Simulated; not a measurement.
# NbRu3 (P-6m2): settings compared, part 2 of 3

### 3 Band structure, LDA

The input, input.yaml:

```yaml
crystal:
  lattice:
    - [2.7750604702, 0.0, 0.0]
    - [-1.3875302351, 2.4032728643, 0.0]
    - [0.0, 0.0, 9.013267]
  atoms:
    - { symbol: Ru, position: [0.3333333333, 0.6666666667, 0.235094] }
    - { symbol: Ru, position: [0.3333333333, 0.6666666667, 0.764906] }
    - { symbol: Ru, position: [0.0, 0.0, 0.0] }
    - { symbol: Nb, position: [0.0, 0.0, 0.5] }
kpoints:
  mp_grid: { grid: [11, 11, 3] }
  band_path:
    path:
      - [0.0, 0.0, 0.0]
      - [0.5, 0.0, 0.0]
      - [0.3333333333, 0.3333333333, 0.0]
      - [0.0, 0.0, 0.0]
      - [0.0, 0.0, 0.5]
      - [0.5, 0.0, 0.5]
      - [0.3333333333, 0.3333333333, 0.5]
      - [0.0, 0.0, 0.5]
    npoints: 6
scf:
  occupations: { method: fermi_dirac, width: 0.05 }
hamiltonian:
  xc: lda
  pseudopotentials: { kind: all_electron, lapw: { basis_error: 0.002 } }
output:
  forces: true
  stress: true
  eigenvalues: true
```

Potentials or basis: all-electron LAPW, scalar-relativistic.

Started as:

```
> dft run input.yaml --threads 2 --pin off --max-ram 8192MiB --backend cpu --events-out ev --progress --plain --runs-dir out
```

The program printed:

```text
Warning: RAYON_NUM_THREADS=2 ignored (pool sized by the plan → 2); use --threads N
LAPW: plane waves up to 8.250 Å⁻¹, error target 2.0e-3 eV per atom; small_component_spin mean_spin; Nb in spheres of 1.328 Å, 29 of its electrons in bands, Dirac shells []; Ru in spheres of 1.328 Å, 26 of its electrons in bands, Dirac shells [] (how accurate: hamiltonian.pseudopotentials.lapw.basis_error, Limitations)
Engine: dft, aarch64-unknown-linux-gnu
Pseudopotentials: kind: all_electron
Pseudopotential: Ru, LAPW, valence charge 26, lapw/all_electron/scalar/gaussian/Ru, Koelling and Harmon's equation, gaussian nucleus
Pseudopotential: Nb, LAPW, valence charge 29, lapw/all_electron/scalar/gaussian/Nb, Koelling and Harmon's equation, gaussian nucleus
Functional definition: SPW92
  exchange = slater_x
  correlation = pw_c
Crystal: 4 atoms, lattice volume = 60.112 Å³
Basis set: ecut = 259.31430399601777 eV, 587 PW (Γ), exchange–correlation at level 2
Bands: 65, of which v1, the nominal top of the filled ones, is band 54 counted from 1 (53 counted from 0)
Symmetry: 12 space group operations
Space group: P-6m2 (ITA 187), of the structure as read, at distance tolerance 3.9e-5 Å
k-points: 32 of 363 (time reversal used)
Non-local potential: Ru, projectors of the file, none
Non-local potential: Nb, projectors of the file, none
Initial density: superposition of atomic densities (chi_scale 0.1, normalization cell, long waves of neutral atoms (reshape's long-wave potential 2.25 eV rms, cloud 3.10 Å wide))
Initial wavefunctions: plane waves of lowest kinetic energy (no species holds an atomic orbital)
Functional: x = slater, c = lda
iter 1 solved again at ethr=8.13e-3 eV; its pass at ethr=1.00e-1 eV (dr2=8.69e0 eV) is discarded
SCF iter   1: F=—  HF=-473363.513483 eV  |F-HF|=—  |Δ(HF+E_count)|=         —  Δρ=6.11e-2  dr2=8.70e0  ethr=8.13e-3  ⟨swp⟩=2.0  Hψ=13016  notcnv=0
preconditioner: auto → Kerker (q_TF=auto, 3.004 Å⁻¹)  [metal: Δε(μ)=0.022 eV  Ē_g=7.355 eV  σ=0.050 eV  W_gap=0.11  n_scr=38 (ndim 8)  ℏωp=25.8 eV  f_vac=0.000  D(μ)=3.49/eV (n_scr^D=38)]
SCF iter   2: F=—  HF=-473361.914076 eV  |F-HF|=—  |Δ(HF+E_count)|=    1.60e0  Δρ=5.56e-2  dr2=1.87e1  ethr=8.13e-3  ⟨swp⟩=2.2  Hψ=5750  notcnv=0
SCF iter   3: F=—  HF=-473360.716546 eV  |F-HF|=—  |Δ(HF+E_count)|=    1.20e0  Δρ=2.26e-2  dr2=9.74e-1  ethr=8.13e-3  ⟨swp⟩=2.0  Hψ=5728  notcnv=0
SCF iter   4: F=—  HF=-473360.678243 eV  |F-HF|=—  |Δ(HF+E_count)|=         —  Δρ=2.01e-2  dr2=5.23e-1  ethr=9.11e-4  ⟨swp⟩=2.0  Hψ=6423  notcnv=0
the basis was enlarged: its passes take 609.1 KiB over the memory plan, 2 of 2 planned eigensolver slots
SCF iter   5: F=—  HF=-473360.583848 eV  |F-HF|=—  |Δ(HF+E_count)|=   9.44e-2  Δρ=9.38e-3  dr2=9.61e-2  ethr=4.89e-4  ⟨swp⟩=2.0  Hψ=5639  notcnv=0
SCF iter   6: F=—  HF=-473360.576629 eV  |F-HF|=—  |Δ(HF+E_count)|=   7.22e-3  Δρ=4.00e-3  dr2=1.43e-2  ethr=8.98e-5  ⟨swp⟩=2.0  Hψ=6137  notcnv=0
iter 7 solved again at ethr=7.23e-7 eV; its pass at ethr=1.33e-5 eV (dr2=7.74e-4 eV) is discarded
SCF iter   7: F=—  HF=-473360.576808 eV  |F-HF|=—  |Δ(HF+E_count)|=   1.79e-4  Δρ=9.28e-4  dr2=7.74e-4  ethr=7.23e-7  ⟨swp⟩=2.0  Hψ=10388  notcnv=0
SCF iter   8: F=—  HF=-473360.576778 eV  |F-HF|=—  |Δ(HF+E_count)|=   2.92e-5  Δρ=3.15e-4  dr2=2.18e-4  ethr=7.23e-7  ⟨swp⟩=2.0  Hψ=6138  notcnv=0
SCF iter   9: F=—  HF=-473360.576776 eV  |F-HF|=—  |Δ(HF+E_count)|=   2.36e-6  Δρ=1.74e-4  dr2=1.92e-4  ethr=2.03e-7  ⟨swp⟩=2.0  Hψ=6138  notcnv=0
SCF iter  10: F=—  HF=-473360.576767 eV  |F-HF|=—  |Δ(HF+E_count)|=   9.37e-6  Δρ=4.10e-5  dr2=1.02e-5  ethr=1.80e-7  ⟨swp⟩=2.0  Hψ=6138  notcnv=0
SCF iter  11: F=—  HF=-473360.576766 eV  |F-HF|=—  |Δ(HF+E_count)|=   2.99e-7  Δρ=2.08e-5  dr2=2.40e-6  ethr=9.49e-9  ⟨swp⟩=2.0  Hψ=6138  notcnv=0
SCF iter  12: F=-473360.576766 eV  HF=-473360.576766 eV  |F-HF|=5.36e-8  |Δ(HF+E_count)|=   8.83e-8  Δρ=4.52e-6  dr2=4.75e-8  ethr=2.24e-9  ⟨swp⟩=2.0  Hψ=6138  notcnv=0
SCF 1 converged in 12 iterations: F = -473360.576766 eV  dr2 = 4.75e-8
NSCF: frozen V_eff on 43 k-points
SCF converged after 12 iterations
Free energy (F): -473360.576766 eV
Harris-Foulkes:  -473360.576766 eV  (|F-HF|=5.36e-8)
Internal energy: -473360.547707 eV  (E = F + TS)
E sigma→0 (E₀):  -473360.562237 eV
Entropy (-TS):   -0.029059 eV (-7.265 meV/atom)
Fermi energy:    23.028970 eV
--- Per-component energies (eV) ---
  E_band       = -11184.023964
  E_kinetic    = 491528.122511
  E_xc         = -13685.274281
  E_electrostatic = -951203.395937  (all electrons and nuclei)
  E_smearing   = -0.029059  (= −TS)
  E_closure    = 0.000000  (closes the sum)
  E_atoms      = -473317.522674  (free atoms, spherical and without spin; not in F)
  Σ components = -473360.576766   (vs F -473360.576766, Δ=0.00e0)
  Basis errors (estimates in eV, not in F): energy 4.1e-4 per atom: plane waves 3.6e-4 (1.9e-4 summed), levels above the bands 3.6e-95, relativity 7.1e-9, radial functions 5.0e-5, core shells 1.3e-6; eigenvalues (radial functions only) 3.7e-6; not estimated: angular momenta, meshes, grids; target (lapw.basis_error) 2.0e-3; muffin-tin radii Nb 1.328 Å, Ru 1.328 Å
--- Forces (eV/Å), atoms counted from 1 ---
  atom   1  Ru     0.00000000    -0.00000000    -0.34797718
  atom   2  Ru    -0.00000000    -0.00000000     0.34797718
  atom   3  Ru     0.00000000     0.00000000     0.00000000
  atom   4  Nb     0.00000000     0.00000000     0.00000000
  max |Σ_I F_I| component: 9.25e-18 eV/Å
--- Stress (GPa, compression-positive) ---
      -17.373827      -0.000000       0.000000
       -0.000000     -17.373827       0.000000
        0.000000       0.000000     -17.268391
  P = ⅓ Tr σ = -17.3387 GPa (-173.387 kbar)
--- Band table (eV; the first three rows and the last of 32) ---
  k-point 0: bands = ["-319.1137", "-319.1063", "-319.1063", "-247.0083", "-247.0083", "-247.0076", "-246.9967", "-246.9967", "-246.6708", "-246.6708", "-246.6681", "-246.6681", "-246.6681", "-246.6681", "-246.6580", "-246.6580", "-246.6580", "-246.6580", "-169.3675", "-169.3675", "-169.3538", "-169.3527", "-169.3527", "-49.8756", "-49.5310", "-49.5162", "-31.4981", "-20.1692", "-19.5983", "-19.5946", "-19.5946", "-19.3359", "-19.2456", "-19.2456", "-19.2334", "-19.2334", "-7.6558", "-6.6799", "-6.6799", "15.6080", "17.2516", "17.4439", "18.1573", "20.3973", "20.3973", "20.6339", "20.6356", "20.6356", "20.9333", "21.1652", "21.1652", "21.5153", "22.1774", "22.1774", "22.8801", "22.8801", "24.0096", "24.0096", "24.1394", "24.1394", "24.3442", "27.0249", "27.0249", "32.9944", "36.0840"]
  k-point 1: bands = ["-319.1137", "-319.1063", "-319.1063", "-247.0083", "-247.0083", "-247.0076", "-246.9967", "-246.9967", "-246.6708", "-246.6708", "-246.6681", "-246.6681", "-246.6681", "-246.6681", "-246.6580", "-246.6580", "-246.6580", "-246.6580", "-169.3675", "-169.3675", "-169.3538", "-169.3527", "-169.3527", "-49.8756", "-49.5310", "-49.5161", "-31.4981", "-20.1676", "-19.6042", "-19.5946", "-19.5946", "-19.3317", "-19.2456", "-19.2456", "-19.2334", "-19.2334", "-7.6558", "-6.6799", "-6.6799", "15.8287", "16.8194", "17.3769", "18.2378", "20.3884", "20.3884", "20.6396", "20.6396", "20.7288", "21.1360", "21.1568", "21.1568", "21.9901", "22.1879", "22.1879", "23.0708", "23.0708", "23.5573", "23.5573", "23.5720", "24.3922", "24.3922", "27.0433", "27.0433", "34.0321", "35.8367"]
  k-point 2: bands = ["-319.1137", "-319.1063", "-319.1063", "-247.0083", "-247.0083", "-247.0076", "-246.9967", "-246.9967", "-246.6708", "-246.6708", "-246.6681", "-246.6681", "-246.6681", "-246.6681", "-246.6580", "-246.6580", "-246.6580", "-246.6580", "-169.3675", "-169.3675", "-169.3538", "-169.3527", "-169.3527", "-49.8685", "-49.5249", "-49.5110", "-31.4749", "-20.1535", "-19.6870", "-19.6073", "-19.5468", "-19.3624", "-19.2805", "-19.2693", "-19.2568", "-19.2431", "-7.6335", "-6.8280", "-6.7126", "15.8944", "17.4879", "17.7017", "18.4159", "20.1212", "20.1600", "20.5831", "20.5955", "20.7770", "20.8574", "21.2108", "21.3722", "21.6760", "21.9030", "22.0833", "22.8790", "22.9079", "22.9934", "24.0540", "24.1613", "24.3005", "25.2746", "26.9636", "27.5480", "32.9549", "36.6958"]
  k-point 31: bands = ["-319.1137", "-319.1063", "-319.1063", "-247.0083", "-247.0083", "-247.0076", "-246.9967", "-246.9967", "-246.6708", "-246.6708", "-246.6681", "-246.6681", "-246.6681", "-246.6681", "-246.6580", "-246.6580", "-246.6580", "-246.6580", "-169.3675", "-169.3675", "-169.3537", "-169.3527", "-169.3527", "-49.7746", "-49.4443", "-49.4442", "-31.1632", "-20.1219", "-19.9963", "-19.9930", "-19.6867", "-19.6442", "-19.5643", "-19.5173", "-19.4637", "-19.4070", "-8.0510", "-7.7192", "-7.3364", "18.1478", "18.5786", "18.8622", "19.1060", "19.3599", "19.6629", "19.8286", "20.0804", "20.7119", "20.8916", "21.3391", "21.7480", "22.1291", "22.8654", "23.5998", "24.1497", "24.5844", "24.8394", "24.8705", "26.3521", "29.4919", "29.7987", "30.6819", "31.3330", "31.7294", "33.1283"]
```

It took 52 s on 2 threads of Arm Neoverse V2, shared host; peak memory 0.5 GiB.

What came out:

| Property | Result |
| --- | --- |
| Free energy | -473360.5768 eV |
| Pressure | -17.3 GPa |
| Largest force | 0.348 eV/Å |
| Band gap along the path | none (metal or under the smearing width) |

Forces in eV/Å, atoms in the order of the input:
```
Ru   0.000  0.000 -0.348
Ru   0.000  0.000  0.348
Ru   0.000  0.000  0.000
Nb   0.000  0.000  0.000
```

Stress tensor (GPa, compression positive):
```
-17.37   0.00   0.00
  0.00 -17.37   0.00
  0.00   0.00 -17.27
```

Levels at the corners of the path, in eV from the Fermi level:
```csv
point,band 50,band 51,band 52,band 53,band 54,band 55,band 56,band 57,band 58,band 59
Γ,-1.86,-1.86,-1.51,-0.85,-0.85,-0.15,-0.15,0.98,0.98,1.11
M,-0.93,-0.83,0.43,0.65,1.22,1.44,1.65,1.66,3.41,3.43
K,-1.70,-1.21,-0.91,-0.49,0.46,1.11,1.58,1.75,2.09,3.29
Γ,-1.86,-1.86,-1.51,-0.85,-0.85,-0.15,-0.15,0.98,0.98,1.11
A,-1.87,-1.87,-0.84,-0.84,-0.59,0.05,0.26,0.26,0.27,0.27
L,-1.17,-0.41,0.95,0.97,1.19,1.52,1.66,1.66,2.83,3.08
H,-1.75,-1.18,-0.95,-0.07,0.90,1.13,1.13,1.61,1.76,3.35
A,-1.87,-1.87,-0.84,-0.84,-0.59,0.05,0.26,0.26,0.27,0.27
```

(Part 2 of 3 ends here.)
